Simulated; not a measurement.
# Cs, bcc: geometry optimisation

Level of theory: DFT, r2SCAN, plane waves (500 eV) with PAW, scalar-relativistic. (PAW data from PBE, frozen cores regenerated.)

k-point mesh 8×8×8, Fermi-Dirac smearing 0.1 eV, no spin polarisation. Cell and atoms relax.

Starting structure:

```
Cs
1.0
    -3.02250    3.02250    3.02250
     3.02250   -3.02250    3.02250
     3.02250    3.02250   -3.02250
Cs
1
Cartesian
  0.0000 0.0000 0.0000
```

The pressure at the start is 0.2 GPa. By how much does the volume change?

From 110.45 to 123.23 Å³ per atom, 11.6 %. The final cell has a = 6.270 Å.

How much energy does the relaxation gain?

9.0 meV per atom.

Timing: the r2SCAN relaxation behind this took 37 s (wall time) on one thread (processor not recorded). The program was a development build.
